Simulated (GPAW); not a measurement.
# GaN (P6_3mc) in GPAW: equation of state with optPBE-vdW

Aim: the equation of state of GaN with optPBE-vdW.

Everything below comes from runs of GPAW 26.7.0. Logs are shortened: lines on timing, memory, paths and dates and some standing lists are left out, and cuts for length are marked. The log counts tension as positive stress, the text compression.

## Step 1: Starting point

The structure is hexagonal, space group P6_3mc (No. 186). Conventional cell: a = 3.180 Å, b = 3.180 Å, c = 5.166 Å, α = 90.00°, β = 90.00°, γ = 120.00°. Ga (site symmetry 3m) is surrounded by 4 N at 1.94 to 1.95 Å. Around N (site symmetry 3m) lie 4 Ga at 1.94 to 1.95 Å.

## Step 2: Equation of state, optPBE-vdW

run.py

```python
from ase.eos import EquationOfState
from ase.io import Trajectory, read
from ase.units import GPa
from gpaw import GPAW, PW

atoms = read('GaN.xyz')

traj = Trajectory('eos.traj', 'w')
volumes, energies = [], []
for x in [0.94, 0.96, 0.98, 1.0, 1.02, 1.04, 1.06]:
    a = atoms.copy()
    a.set_cell(atoms.cell * x**(1 / 3), scale_atoms=True)
    calc = GPAW(mode=PW(800),
                xc={'name': 'optPBE-vdW', 'backend': 'libvdwxc'},
                kpts={'size': (7, 7, 4), 'gamma': True},
                occupations={'name': 'fermi-dirac', 'width': 0.05},
                nbands=18,
                convergence={'density': 1e-05, 'energy': 1e-05},
                maxiter=150,
                txt=f'eos-{x:.2f}.txt')
    a.calc = calc
    energies.append(a.get_potential_energy(force_consistent=True))
    volumes.append(a.get_volume())
    calc.write(f'eos-{x:.2f}.gpw')
    traj.write(a)
    print(f'{x:.2f} {volumes[-1]:10.4f} A^3 {energies[-1]:14.6f} eV', flush=True)

v0, e0, B = EquationOfState(volumes, energies, eos='birchmurnaghan').fit()
print(f'V0 = {v0:.4f} A^3, E0 = {e0:.6f} eV, B0 = {B / GPa:.2f} GPa')
```

GaN.xyz

```xyz
4
Lattice="3.1800000000 0.0000000000 0.0000000000 -1.5900000000 2.7539607840 0.0000000000 0.0000000000 0.0000000000 5.1660000000" Properties=species:S:1:pos:R:3 pbc="T T T"
Ga     1.5900000002      0.9179869279      2.5830000000
Ga    -0.0000000002      1.8359738561      0.0000000000
N      1.5900000002      0.9179869279      4.5202500000
N     -0.0000000002      1.8359738561      1.9372500000
```

Potentials or basis: GPAW PAW data sets (gpaw-data 1.2.1), pw.

Command:

```sh
OMP_NUM_THREADS=1 python run.py
```

Output:

```text
__  _  _
 | _ |_)|_||  |
 |__||  | ||/\| - 26.7.0

Input parameters:
  mode=PW(ecut=800.0),
  convergence={'density': 1e-05, 'energy': 1e-05},
  kpts=MonkhorstPack(size=(7, 7, 4), gamma=True),
  maxiter=150,
  nbands=18,
  occupations=Occupations(name='fermi-dirac', width=0.05),
  xc=XC(name='optPBE-vdW', backend='libvdwxc')

Diagonalizing LCAO Hamiltonian
Converting LCAO to pw mode

           N

           Ga
        N

        Ga

Atoms  # Å, Bohr magnetons
|   | symbol |         x |        y |        z |    initial magnetic moments |
|---|--------|-----------|----------|----------|-----------------------------|
| 0 |     Ga |  1.557542 | 0.899247 | 2.530271 | ( 0.0000,  0.0000,  0.0000) |
| 1 |     Ga | -0.000000 | 1.798494 | 0.000000 | ( 0.0000,  0.0000,  0.0000) |
| 2 |      N |  1.557542 | 0.899247 | 4.427974 | ( 0.0000,  0.0000,  0.0000) |
| 3 |      N | -0.000000 | 1.798494 | 1.897703 | ( 0.0000,  0.0000,  0.0000) |

Unit cell  # Å
| periodic |         x |        y |        z |  lengths |     angles |
|----------|-----------|----------|----------|----------|------------|
|      yes |  3.115084 | 0.000000 | 0.000000 | 3.115084 |  90.000000 |
|      yes | -1.557542 | 2.697742 | 0.000000 | 3.115084 |  90.000000 |
|      yes |  0.000000 | 0.000000 | 5.060542 | 5.060542 | 120.000000 |

Number of symmetries: 6
Symmetry operations  # r_c * U_cc + t_c -> r_c
|   | kind |            matrix            |
|---|------|------------------------------|
| 0 |  σ   |  1, 1, 0,  0,-1, 0,  0, 0, 1 |
| 1 |  E   |  1, 0, 0,  0, 1, 0,  0, 0, 1 |
| 2 |  C3  |  0, 1, 0, -1,-1, 0,  0, 0, 1 |
| 3 |  σ   |  0,-1, 0, -1, 0, 0,  0, 0, 1 |
| 4 |  σ   | -1, 0, 0,  1, 1, 0,  0, 0, 1 |
| 5 |  C3  | -1,-1, 0,  1, 0, 0,  0, 0, 1 |

BZ-sampling:
  Number of BZ points: 196
  Number of IBZ points: 28

  Monkhorst-Pack size: [7, 7, 4]
  Monkhorst-Pack shift: [0.0, 0.0, 0.125]

K-points  # in reciprocal-cell coordinates
|     |                                coordinates |     weight |
|-----|--------------------------------------------|------------|
|   0 | (  0.00000000,   0.00000000,   0.00000000) | 0.00510204 |
|   1 | (  0.00000000,   0.00000000,   0.25000000) | 0.01020408 |
|   2 | (  0.00000000,   0.00000000,   0.50000000) | 0.00510204 |
|   3 | (  0.14285714,   0.00000000,  -0.25000000) | 0.03061224 |
|   4 | (  0.14285714,   0.00000000,   0.00000000) | 0.03061224 |
|   5 | (  0.14285714,   0.00000000,   0.25000000) | 0.03061224 |
|   6 | (  0.14285714,   0.00000000,   0.50000000) | 0.03061224 |
|   7 | (  0.28571429,  -0.14285714,   0.00000000) | 0.03061224 |
|   8 | (  0.28571429,  -0.14285714,   0.25000000) | 0.06122449 |
|   9 | (  0.28571429,  -0.14285714,   0.50000000) | 0.03061224 |
| ... |                                            |            |
|  27 | (  0.42857143,   0.42857143,   0.50000000) | 0.03061224 |

Plane wave coefficients: 2200
Cutoff: 800.0 eV

Spin-components: 1 (collinear spins)
Bands:           18
Projectors:      20
Spin-degeneracy: 2
Datatype:        complex128

Parallelization:
  kpt:    1
  domain: 1
  band:   1

Density:
  Valence electrons: 16.0
  Components: 1
  Grid points: [21 21 35]
  Charge: 0.0  # |e|

Potential:
  Grid points: [21 21 35]

species:
  Ga:
    name:    Gallium
    Z:       31.0
    valence: 3
    core:    28
    charge:  0.0  # [|e|]
    compensation charges:
      type: gauss
      rc: 0.37  # [Å]
      lmax: 2
    cutoffs:
      filter: 2.06  # [Å]
      core: 4.17  # [Å]
    projectors
    | kind |    occ | energy [eV] | rcut [Å] |
    |------|--------|-------------|----------|
    |   4s |  2.000 |      -8.945 |    1.164 |
    |   4p |  1.000 |      -2.580 |    1.164 |
    |    s |        |      18.266 |    1.164 |
    |    p |        |      24.631 |    1.164 |
    |    d |        |       0.000 |    1.164 |

    Using partial waves for Ga as LCAO basis

  N:
    name:    Nitrogen
    Z:       7.0
    valence: 5
    core:    2
    charge:  0.0  # [|e|]
    compensation charges:
      type: gauss
      rc: 0.18  # [Å]
      lmax: 2
    cutoffs:
      filter: 1.11  # [Å]
      core: 0.96  # [Å]
    projectors
    | kind |    occ | energy [eV] | rcut [Å] |
    |------|--------|-------------|----------|
    |   2s |  2.000 |     -18.583 |    0.603 |
    |   2p |  3.000 |      -7.089 |    0.529 |
    |    s |        |       8.629 |    0.603 |
    |    p |        |      20.123 |    0.529 |
    |    d |        |       0.000 |    0.577 |

    Using partial waves for N as LCAO basis

Reference energy: -108732.786066  # eV

eigensolver:
  PPCG
  Converge bands: occupied
  niter=2

density mixing:
  MSR1-Mixer
  Pratt-step length: 0.05
  Maximum mixing coefficient: 0.75
  Old densities: 10
  SVD Regularization: 0.005
  Good broyden scale: 1.0
  Trust region scale: 1.0
  Backstep threshold: 4.0
  History deletion threshold: 6.0
  Fourier metric: weight=20.0, sigma=0.015

occupation numbers:
  Fermi-Dirac:
    width: 0.0500  # eV

poisson solver:
  ecut: 6400.0  # eV

xc functional:
  name: vdW-optPBE with libvdwxc
  Mode: serial
  Semilocal: GGA_X_OPTPBE_VDW+LDA_C_PW with 2 nearest neighbor stencil
  Corresponding non-local functional: vdW-DF
  Local blocksize: 42 x 42 x 70
  PAW datasets: PBE

convergence criteria:
- Maximum integral of absolute [dens]ity change: 1e-05 electrons / valence electron
- Maximum [total energy] change in last 3 cyles: 1e-05 eV / valence electron
- Maximum integral of absolute [eigenst]ate change: 4e-08 eV^2 / valence electron
maximum number of iterations: 150

SCF iterations
|iter     | |      energy | eigst |  dens |
|---------|-|-------------|-------|-------|
|iter:   1| |  -65.758482 | -0.12 |       |
|iter:   2| |  -64.626804 | -1.79 | -0.55 |
|iter:   3| |  -61.441269 | -0.44 | -0.60 |
|iter:   4| |  -61.433017 | -2.79 | -1.30 |
|iter:   5| |  -61.432150 | -3.32 | -1.57 |
|iter:   6| |  -61.432143 | -5.36 | -2.83 |
|iter:   7| |  -61.432161c| -5.98 | -3.20 |
|iter:   8| |  -61.432160c| -7.04 | -3.93 |
|iter:   9| |  -61.432160c| -8.01c| -4.26 |
|iter:  10| |  -61.432160c| -7.80c| -4.91 |
|iter:  11| |  -61.432160c| -8.71c| -5.69c|

Converged in 11 steps
Energy contributions relative to reference atoms: (reference = -108732.786066)

Energy contributions:
  Kinetic:          98.326813
  Coulomb:         -85.068523
  Zero:              0.295943
  External:          0.000000
  Xc:              -74.986393
  Entropy:          -0.000000
  Spinorbit:         0.000000
  ----------------------------
  Free energy:     -61.432160
  Extrapolated:    -61.432160

dipole moment: (-0.000023, -0.000039, -11.297072)  # |e|*Ang

Fermi level: 8.575
Eigenvalues  # (at kpt = [0.000, 0.000, 0.000])
| band index |      eig [eV] | occ [0-2] |
|------------|---------------|-----------|
|          0 |        -9.158 |     2.000 |
|          1 |        -6.536 |     2.000 |
|          2 |        -0.130 |     2.000 |
|          3 |         6.179 |     2.000 |
|          4 |         6.179 |     2.000 |
|          5 |         7.237 |     2.000 |
[... 8 lines left out ...]
|         14 |        19.687 |     0.000 |
|         15 |        19.687 |     0.000 |
|        ... |               |           |
|         17 |        22.994 |     0.000 |

Gap: 2.642 eV
Transition (v -> c):
  (s=0, k=0, n=7, [0.00, 0.00, 0.00]) -> (s=0, k=0, n=8, [0.00, 0.00, 0.00])
No difference between direct/indirect transitions
# Writing to eos-0.94.gpw (mode='')
```

eos-0.96.txt:

```text
SCF iterations
|iter     | |      energy | eigst |  dens |
|---------|-|-------------|-------|-------|
|iter:   1| |  -65.860648 | -0.13 |       |
|iter:   2| |  -64.738413 | -1.80 | -0.55 |
|iter:   3| |  -61.623793 | -0.46 | -0.60 |
|iter:   4| |  -61.616712 | -2.82 | -1.29 |
[... 31 lines left out ...]
|          2 |        -0.253 |     2.000 |
|          3 |         5.940 |     2.000 |
|          4 |         5.940 |     2.000 |
|          5 |         6.970 |     2.000 |
[... 8 lines left out ...]
|         14 |        19.248 |     0.000 |
|         15 |        19.248 |     0.000 |
|        ... |               |           |
|         17 |        22.598 |     0.000 |

Gap: 2.491 eV
Transition (v -> c):
  (s=0, k=0, n=7, [0.00, 0.00, 0.00]) -> (s=0, k=0, n=8, [0.00, 0.00, 0.00])
No difference between direct/indirect transitions
# Writing to eos-0.96.gpw (mode='')
```

It took 2.9 min on 1 thread of Arm Neoverse V1, shared host; peak memory 0.44 GiB.

Results:

```
Equilibrium volume                        : 12.30 Å³/atom (rough: see the caveat)
Bulk modulus at fixed shape and positions : 174 GPa (rough)
```

Energy against volume, from the lowest point:
```
volume (Å³/atom)  energy (meV/atom)
          10.632             157.92
          10.858             111.93
          11.084              74.98
          11.310              46.13
          11.537              24.54
          11.763               9.20
          11.989               0.00
```

Caveat: the data sets keep Ga 3d, Li 1s and Be 1s frozen, and some such compounds lay over 1.5 % in volume off other programs; the minimum lies near or beyond the end of the volumes run; the cell was scaled at fixed shape and fractional positions, which overstates the stiffness of a crystal with free parameters, most of all of layers and chains; the PAW data sets were made with another functional, which shifts forces and pressure a little.
